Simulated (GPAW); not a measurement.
The system is TiMo.

```
Mo Ti
1.0
     1.59357   -2.36042    0.00000
     1.59357    2.36042    0.00000
     0.00000    0.00000    4.25072
Mo Ti
1 1
Direct
  0.00000 0.00000 0.00000
  0.50000 0.50000 0.50000
```

The cell comes from a database or a generator and needn't be the stable form of this composition.

```yaml
Program: GPAW 26.7.0
Task: single point
Functional: PBE
Potentials_or_basis: GPAW PAW data sets (gpaw-data 1.2.1)
Cutoff: 600 eV
Basis: pw
k_mesh: 10 × 10 × 6
Occupations: fermi-dirac, width 0.05 eV
Spin: no spin polarisation
```

On this cell: pressure -0.5 GPa; largest force under 0.003 eV/Å; band gap on the k mesh none (metal or under the smearing width).

The same run follows on a disturbed copy (atoms moved at random, drawn with an rms of 0.05 Å):

```
Mo Ti
1.0
     1.59357   -2.36042    0.00000
     1.59357    2.36042    0.00000
     0.00000    0.00000    4.25072
Mo Ti
1 1
Direct
  0.00842 0.00481 0.00563
  0.50073 0.49163 0.49888
```

**Question.** What does the disturbed cell give?

**Answer.** The energy (extrapolated to zero smearing) moves by +3.0 meV/atom; pressure -0.4 GPa; largest force 0.267 eV/Å; band gap on the k mesh none (metal or under the smearing width).

Forces in eV/Å, atoms in the order of the input:
```
Mo  -0.206 -0.038 -0.166
Ti   0.206  0.038  0.166
```

Stress tensor (GPa, compression positive):
```
-0.34 -0.02  0.06
-0.02 -1.88  0.01
 0.06  0.01  0.92
```

Run times: of two timed runs behind this (PBE single point; inputs of 2 atoms), the shorter took 69 s of wall time and the longer 2.8 min, on one thread of Arm Neoverse V2. The hosts were shared with other jobs, which can slow a run.
